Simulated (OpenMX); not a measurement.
# MnSe (Fm-3m) in OpenMX: notebook

The runs below take MnSe through single point, with PBE.

Program: OpenMX 3.8.5. These are calculated values, not measurements. Logs are shortened: lines on timing, memory, paths and dates and some standing lists are left out, and cuts for length are marked.

## (1) The structure

Symmetry: Fm-3m, No. 225, cubic system. Conventional cell: a = 5.469 Å, b = 5.469 Å, c = 5.469 Å, α = 90.00°, β = 90.00°, γ = 90.00°. Se (site symmetry m-3m) is surrounded by 6 Mn at 2.73 Å. Mn (site symmetry m-3m) is surrounded by 6 Se at 2.73 Å.

The cell is a database's computed one.

## (2) Single point, PBE, collinear spin, ferromagnetic start

MnSe.dat reads:

```
System.CurrrentDirectory             ./
System.Name                          MnSe
DATA.PATH                            ./DFT_DATA13
level.of.stdout                      1
level.of.fileout                     1
Species.Number                       2
<Definition.of.Atomic.Species
  Se  Se7.0-s3p2d1           Se_PBE13
  Mn  Mn6.0-s2p2d1           Mn_PBE13
Definition.of.Atomic.Species>

Atoms.Number                         2
Atoms.SpeciesAndCoordinates.Unit     FRAC
<Atoms.SpeciesAndCoordinates
    1  Se    0.5000000000    0.5000000000    0.5000000000   3.000  3.000
    2  Mn    0.0000000000    0.0000000000    0.0000000000   9.500  5.500
Atoms.SpeciesAndCoordinates>

Atoms.UnitVectors.Unit               Ang
<Atoms.UnitVectors
     0.0000000000    2.7342916492    2.7342916492
     2.7342916492    0.0000000000    2.7342916492
     2.7342916492    2.7342916492    0.0000000000
Atoms.UnitVectors>

scf.XcType                           GGA-PBE
scf.SpinPolarization                 on
scf.ElectronicTemperature            580.226
scf.energycutoff                     560.0
scf.maxIter                          160
scf.EigenvalueSolver                 band
scf.Kgrid                            7 7 7
scf.Mixing.Type                      rmm-diisk
scf.Init.Mixing.Weight               0.01
scf.Min.Mixing.Weight                0.001
scf.Max.Mixing.Weight                0.2
scf.Mixing.History                   40
scf.Mixing.StartPulay                15
scf.criterion                        1.0e-8
scf.stress.tensor                    on
MD.Type                              nomd
```

Potentials or basis: OpenMX 2013 PBE set, Se7.0-s3p2d1, Mn6.0-s2p2d1, grid cutoff 560 Ry.

Command:

```
openmx MnSe.dat -nt 1 > MnSe.std
```

MnSe.out:

```text
Required cutoff energy (Ryd) for 3D-grids = 560.0000
      Used cutoff energy (Ryd) for 3D-grids = 561.4340, 561.4340, 561.4340
  Num. of grids of a-, b-, and c-axes = 45, 45, 45

  Num.Grid1.    45
  Num.Grid2.    45
  Num.Grid3.    45

  Cell_Volume =    275.905915033549 (Bohr^3)
  GridVol     =      0.003027774102 (Bohr^3)
  Cell vectors (bohr) of the grid cell (gtv)
    gtv_a =  0.000000000000,  0.114823599774,  0.114823599774
    gtv_b =  0.114823599774,  0.000000000000,  0.114823599774
    gtv_c =  0.114823599774,  0.114823599774,  0.000000000000
    |gtv_a| =  0.162385092081
    |gtv_b| =  0.162385092081
    |gtv_c| =  0.162385092081

***********************************************************

***********************************************************
                  SCF history at MD= 1
***********************************************************

   SCF=   1  NormRD=  1.000000000000  Uele= -22.387577541058
   SCF=   2  NormRD=  2.904608446574  Uele= -22.379183757958
   SCF=   3  NormRD=  2.901595481652  Uele= -22.378337636228
   SCF=   4  NormRD=  2.336644347913  Uele= -22.218889629049
   SCF=   5  NormRD=  1.883048195615  Uele= -22.127030832601
   SCF=   6  NormRD=  1.521756644734  Uele= -22.067894627460
   SCF=   7  NormRD=  1.233789353401  Uele= -22.028184966189
   SCF=   8  NormRD=  1.003518394980  Uele= -22.001115333526
   SCF=   9  NormRD=  0.818674805448  Uele= -21.982613496117
   SCF=  10  NormRD=  0.669724869006  Uele= -21.970019124929
[... 7 lines left out ...]
   SCF=  18  NormRD=  0.010722996097  Uele= -21.953288844745
   SCF=  19  NormRD=  0.003199993511  Uele= -21.949700636677
   SCF=  20  NormRD=  0.000942564894  Uele= -21.949744460979
   SCF=  21  NormRD=  0.000082005940  Uele= -21.949888007498
   SCF=  22  NormRD=  0.000014888271  Uele= -21.949893484750
   SCF=  23  NormRD=  0.000006048731  Uele= -21.949894150017
   SCF=  24  NormRD=  0.000001789781  Uele= -21.949894499944
   SCF=  25  NormRD=  0.000000206810  Uele= -21.949894579474
   SCF=  26  NormRD=  0.000000042646  Uele= -21.949894591474
   SCF=  27  NormRD=  0.000000006002  Uele= -21.949894594409

***********************************************************
        Total energy (Hartree) at MD = 1
***********************************************************

  Uele.        -21.949894594409

  Ukin.         59.238621505059
  UH0.        -791.370682524719
  UH1.           0.011339811542
  Una.         -59.492630898208
  Unl.          -3.815646117816
  Uxc0.         -9.650339117515
  Uxc1.         -6.022727823627
  Ucore.       696.114358214052
  Uhub.          0.000000000000
  Ucs.           0.000000000000
  Uzs.           0.000000000000
[... 87 lines left out ...]

   kloop=171
   k1=   0.00000 k2=  -0.00000 k3=   0.00000

    1   -3.15996769347296  -2.98105553369058
    2   -2.01403858295985  -1.83846833317613
    3   -2.01403857548299  -1.83846832773687
    4   -2.01402499347573  -1.83834940108005
    5   -0.67482606839454  -0.66744974004567
    6   -0.27454563111543  -0.19316753543315
[... 11 lines left out ...]
   18    0.24225996860004   0.30860252957305
   19    0.24225997795392   0.30906602183476
   [... 8 higher levels ...]

***********************************************************
                   Mulliken populations
***********************************************************

  Total spin moment (muB)   4.756029435

                    Up spin      Down spin     Sum           Diff
      1   Se      3.393033754  3.331006029   6.724039783   0.062027725
      2   Mn      9.484980964  4.790979253  14.275960217   4.694001711

 Sum of MulP: up   =    12.87801 down          =     8.12199
              total=    21.00000 ideal(neutral)=    21.00000

  Decomposed Mulliken populations

    1   Se          Up spin      Down spin     Sum           Diff
            multiple
  s           0    0.954457524  0.949802669   1.904260193   0.004654855
   sum over m      0.954457524  0.949802669   1.904260193   0.004654855
  s           1    0.016056021  0.015492852   0.031548874   0.000563169
   sum over m      0.016056021  0.015492852   0.031548874   0.000563169
  s           2    0.002226182  0.002313087   0.004539269  -0.000086905
   sum over m      0.002226182  0.002313087   0.004539269  -0.000086905
   sum over m+mul  0.972739727  0.967608608   1.940348335   0.005131119
  px          0    0.753072993  0.744489844   1.497562836   0.008583149
  py          0    0.753073045  0.744489847   1.497562893   0.008583198
  pz          0    0.753073280  0.744489797   1.497563077   0.008583484
   sum over m      2.259219319  2.233469487   4.492688806   0.025749831
  px          1    0.015276844  0.018957123   0.034233966  -0.003680279
  py          1    0.015276859  0.018957129   0.034233988  -0.003680271
  pz          1    0.015276895  0.018957138   0.034234033  -0.003680243
   sum over m      0.045830598  0.056871390   0.102701988  -0.011040792
   sum over m+mul  2.305049917  2.290340877   4.595390794   0.014709039
  d3z^2-r^2   0    0.022372167  0.003442816   0.025814983   0.018929351
  dx^2-y^2    0    0.022372164  0.003442818   0.025814982   0.018929346
  dxy         0    0.023499890  0.022056974   0.045556864   0.001442917
  dxz         0    0.023499897  0.022056871   0.045556768   0.001443025
  dyz         0    0.023499992  0.022057064   0.045557056   0.001442928
   sum over m      0.115244110  0.073056544   0.188300653   0.042187566
   sum over m+mul  0.115244110  0.073056544   0.188300653   0.042187566

    2   Mn          Up spin      Down spin     Sum           Diff
            multiple
  s           0    1.000392349  1.000995160   2.001387510  -0.000602811
   sum over m      1.000392349  1.000995160   2.001387510  -0.000602811
  s           1    0.335039266  0.198919770   0.533959036   0.136119496
   sum over m      0.335039266  0.198919770   0.533959036   0.136119496
   sum over m+mul  1.335431615  1.199914931   2.535346546   0.135516685
  px          0    0.999712912  1.000769614   2.000482526  -0.001056702
  py          0    0.999712912  1.000769613   2.000482525  -0.001056701
  pz          0    0.999712911  1.000769611   2.000482522  -0.001056701
   sum over m      2.999138734  3.002308838   6.001447572  -0.003170104
  px          1    0.093248854  0.055721566   0.148970420   0.037527288
  py          1    0.093248762  0.055721504   0.148970266   0.037527258
  pz          1    0.093248731  0.055721482   0.148970213   0.037527249
   sum over m      0.279746347  0.167164552   0.446910898   0.112581795
   sum over m+mul  3.278885081  3.169473390   6.448358471   0.109411691
  d3z^2-r^2   0    0.958152864  0.123259335   1.081412199   0.834893530
  dx^2-y^2    0    0.958152689  0.123259333   1.081412023   0.834893356
  dxy         0    0.984786273  0.058357516   1.043143789   0.926428757
  dxz         0    0.984786268  0.058357100   1.043143369   0.926429168
  dyz         0    0.984786173  0.058357648   1.043143821   0.926428525
   sum over m      4.870664268  0.421590933   5.292255201   4.449073335
   sum over m+mul  4.870664268  0.421590933   5.292255201   4.449073335

***********************************************************
       xyz-coordinates (Ang) and forces (Hartree/Bohr)
***********************************************************

<coordinates.forces
  2
    1    Se     2.73429   2.73429   2.73429  -0.000000000156 -0.000000000000 -0.000000000000
    2    Mn     0.00000   0.00000   0.00000   0.000000000156  0.000000000000 -0.000000000000
coordinates.forces>

***********************************************************
       Fractional coordinates of the final structure
***********************************************************

     1     Se     0.50000000000000   0.50000000000000   0.50000000000000
     2     Mn     0.00000000000000   0.00000000000000   0.00000000000000
```

Wall time 1.9 min (1 thread of Intel Xeon 6975P-C (Granite Rapids), shared host); peak memory 0.9 GiB.

What came out:

- Free energy: -3128.9796 eV
- Pressure: -1.3 GPa
- Band gap on the k mesh: none (metal or under the smearing width)
- Net moment: 4.76 μB per cell
- Site moments: Se +0.06; Mn +4.69 μB
- Mulliken charges: Se -0.72; Mn +0.72 e

Caveat: the transition metal has a single d function, too few for pressures, volumes and moments; Mulliken charges move with the basis; the basis of atomic orbitals isn't converged, which shifts pressures, moduli and gaps; a cell with one magnetic atom can't hold antiferromagnetic order, which such compounds often take; semilocal functionals often make such compounds metallic where correlation or magnetic order opens a gap, which also shifts bond lengths.

## (3) Single point, PBE, collinear spin, ferromagnetic start (atom 1 moved by [0.0, 0.0212, 0.0212] A)

MnSe.dat, as its differences from that of step 2:

```diff
@@ -4,3 +4,3 @@
 level.of.stdout                      1
-level.of.fileout                     1
+level.of.fileout                     0
 Species.Number                       2
@@ -14,3 +14,3 @@
 <Atoms.SpeciesAndCoordinates
-    1  Se    0.5000000000    0.5000000000    0.5000000000   3.000  3.000
+    1  Se    0.5077582080    0.5000000000    0.5000000000   3.000  3.000
     2  Mn    0.0000000000    0.0000000000    0.0000000000   9.500  5.500
@@ -39,3 +39,3 @@
 scf.criterion                        1.0e-8
-scf.stress.tensor                    on
 MD.Type                              nomd
+scf.fixed.grid                       0.000000000000 0.000000000000 0.000000000000
```

Potentials or basis: OpenMX 2013 PBE set, Se7.0-s3p2d1, Mn6.0-s2p2d1, grid cutoff 560 Ry.

Command:

```
openmx MnSe.dat -nt 1 > MnSe.std
```

MnSe.out:

```text
Required cutoff energy (Ryd) for 3D-grids = 560.0000
      Used cutoff energy (Ryd) for 3D-grids = 561.4340, 561.4340, 561.4340
  Num. of grids of a-, b-, and c-axes = 45, 45, 45

  Num.Grid1.    45
  Num.Grid2.    45
  Num.Grid3.    45

  Cell_Volume =    275.905915033549 (Bohr^3)
  GridVol     =      0.003027774102 (Bohr^3)
  Cell vectors (bohr) of the grid cell (gtv)
    gtv_a =  0.000000000000,  0.114823599774,  0.114823599774
    gtv_b =  0.114823599774,  0.000000000000,  0.114823599774
    gtv_c =  0.114823599774,  0.114823599774,  0.000000000000
    |gtv_a| =  0.162385092081
    |gtv_b| =  0.162385092081
    |gtv_c| =  0.162385092081

[... 210 lines left out ...]
   sum over m      0.334970745  0.198886335   0.533857080   0.136084409
   sum over m+mul  1.335364778  1.199884377   2.535249155   0.135480401
  px          0    0.999713323  1.000769748   2.000483071  -0.001056425
  py          0    0.999712603  1.000766989   2.000479592  -0.001054386
  pz          0    0.999712605  1.000766991   2.000479595  -0.001054386
   sum over m      2.999138530  3.002303727   6.001442258  -0.003165197
  px          1    0.093245899  0.055719870   0.148965770   0.037526029
  py          1    0.093287715  0.055698952   0.148986667   0.037588764
  pz          1    0.093287683  0.055698930   0.148986613   0.037588754
   sum over m      0.279821298  0.167117752   0.446939050   0.112703546
   sum over m+mul  3.278959828  3.169421479   6.448381307   0.109538349
  d3z^2-r^2   0    0.958148694  0.123371512   1.081520206   0.834777182
  dx^2-y^2    0    0.958168068  0.123313795   1.081481864   0.834854273
  dxy         0    0.984774247  0.058315973   1.043090220   0.926458274
  dxz         0    0.984774242  0.058315558   1.043089800   0.926458684
  dyz         0    0.984758601  0.058343183   1.043101783   0.926415418
   sum over m      4.870623852  0.421660021   5.292283873   4.448963831
   sum over m+mul  4.870623852  0.421660021   5.292283873   4.448963831

***********************************************************
       xyz-coordinates (Ang) and forces (Hartree/Bohr)
***********************************************************

<coordinates.forces
  2
    1    Se     2.73429   2.75550   2.75550   0.000008513740 -0.001180037277 -0.001180037973
    2    Mn     0.00000   0.00000   0.00000  -0.000008819005  0.001177699007  0.001177699773
coordinates.forces>

***********************************************************
       Fractional coordinates of the final structure
***********************************************************

     1     Se     0.50775820800000   0.50000000000000   0.50000000000000
     2     Mn     0.00000000000000   0.00000000000000   0.00000000000000
```

Run time: 85 s. Hardware: 1 thread of Intel Xeon 6975P-C (Granite Rapids), shared host; peak memory 0.9 GiB.

Results:

| Property | Result |
| --- | --- |
| Free energy | -3128.9783 eV |
| Largest force | 0.086 eV/Å |
| Band gap on the k mesh | none (metal or under the smearing width) |
| Net moment | 4.76 μB per cell |
| Site moments | Se +0.06; Mn +4.69 μB |
| Mulliken charges | Se -0.72; Mn +0.72 e |

Forces on the atoms (eV/Å):
```
Se   0.000 -0.061 -0.061
Mn   0.000  0.061  0.061
```

Levels at points of the mesh, in eV from the Fermi level:
Spin up:
```tsv
k point	band 10	band 11	band 12	band 13	band 14	band 15	band 16	band 17
(0.00, 0.00, 0.00)	-3.52	-1.56	-1.55	-1.55	1.05	8.91	8.91	8.92
```
Spin down:
```csv
k point,band 5,band 6,band 7,band 8,band 9,band 10,band 11,band 12
"(0.00, 0.00, 0.00)",-14.30,-1.41,-1.40,-1.40,0.28,0.29,0.30,0.30
```

Caveat: the transition metal has a single d function, too few for pressures, volumes and moments; Mulliken charges move with the basis; the basis of atomic orbitals isn't converged, which shifts pressures, moduli and gaps; a cell with one magnetic atom can't hold antiferromagnetic order, which such compounds often take; semilocal functionals often make such compounds metallic where correlation or magnetic order opens a gap, which also shifts bond lengths.

## (4) Single point, PBE, collinear spin, ferromagnetic start (atom 1 moved by [0.0, -0.0212, -0.0212] A)

MnSe.dat, as its differences from that of step 3:

```diff
@@ -14,3 +14,3 @@
 <Atoms.SpeciesAndCoordinates
-    1  Se    0.5077582080    0.5000000000    0.5000000000   3.000  3.000
+    1  Se    0.4922417920    0.5000000000    0.5000000000   3.000  3.000
     2  Mn    0.0000000000    0.0000000000    0.0000000000   9.500  5.500
```

Command:

```
openmx MnSe.dat -nt 1 > MnSe.std
```

It took 1.9 min on 1 thread of Intel Xeon 6975P-C (Granite Rapids), shared host; peak memory 0.9 GiB.

It converged, with:

* Free energy: -3128.9783 eV
* Largest force: 0.086 eV/Å
* Band gap on the k mesh: none (metal or under the smearing width)
* Net moment: 4.76 μB per cell
* Site moments: Se +0.06; Mn +4.69 μB
* Mulliken charges: Se -0.72; Mn +0.72 e

Forces on the atoms (eV/Å):
```
Se   0.000  0.061  0.061
Mn   0.000 -0.061 -0.061
```

Levels at points of the mesh, in eV from the Fermi level:
Spin up:
| k point | band 11 | band 12 | band 13 | band 14 | band 15 | band 16 |
| --- | --- | --- | --- | --- | --- | --- |
| (0.00, 0.00, 0.00) | -1.56 | -1.55 | -1.55 | 1.05 | 8.91 | 8.91 |
Spin down:
```tsv
k point	band 6	band 7	band 8	band 9	band 10	band 11
(0.00, 0.00, 0.00)	-1.41	-1.40	-1.40	0.28	0.29	0.30
```

Caveat: the transition metal has a single d function, too few for pressures, volumes and moments; Mulliken charges move with the basis; the basis of atomic orbitals isn't converged, which shifts pressures, moduli and gaps; a cell with one magnetic atom can't hold antiferromagnetic order, which such compounds often take; semilocal functionals often make such compounds metallic where correlation or magnetic order opens a gap, which also shifts bond lengths.

## (5) For comparison

An earlier run on the cell as given: functional PBE; potentials or basis OpenMX 2013 PBE set, Se7.0-s3p2d2, Mn6.0-s3p2d2, grid cutoff 400 Ry; k mesh 9 × 9 × 9; occupations fermi-dirac, width 0.05 eV; collinear spin, ferromagnetic start; starting moments [0.0, 4.0] μB.

* Pressure: -1.3 GPa
* Band gap on the k mesh: none (metal or under the smearing width)
* Net moment: 4.76 μB per cell
* Site moments: Se +0.15; Mn +4.61 μB
* Mulliken charges: Se -0.64; Mn +0.64 e

## (6) The runs side by side

| potentials or basis | cell | k mesh | gap on the mesh (eV) | pressure (GPa) | moment (μB) | largest force (eV/Å) |
| --- | --- | --- | --- | --- | --- | --- |
| OpenMX 2013 PBE set, Se7.0-s3p2d1, Mn6.0-s2p2d1, grid cutoff 560 Ry | as given | 7 × 7 × 7 | none | -1.3 | 4.76 | - |
| OpenMX 2013 PBE set, Se7.0-s3p2d1, Mn6.0-s2p2d1, grid cutoff 560 Ry | atom 1 moved by [0.0, 0.0212, 0.0212] A | 7 × 7 × 7 | none | - | 4.76 | 0.09 |
| OpenMX 2013 PBE set, Se7.0-s3p2d1, Mn6.0-s2p2d1, grid cutoff 560 Ry | atom 1 moved by [0.0, -0.0212, -0.0212] A | 7 × 7 × 7 | none | - | 4.76 | 0.09 |
| OpenMX 2013 PBE set, Se7.0-s3p2d2, Mn6.0-s3p2d2, grid cutoff 400 Ry | as given | 9 × 9 × 9 | none | -1.3 | 4.76 | - |

Alike in all rows: task single point; level PBE; spin collinear, ferromagnetic start; smearing fermi-dirac 0.05 eV.

Caveats: the basis of atomic orbitals isn't converged, which shifts pressures, moduli and gaps; a cell with one magnetic atom can't hold antiferromagnetic order, which such compounds often take; semilocal functionals often make such compounds metallic where correlation or magnetic order opens a gap, which also shifts bond lengths; the transition metal has a single d function, too few for pressures, volumes and moments (some runs).

Absolute energies hang on the potentials; compare differences alone.
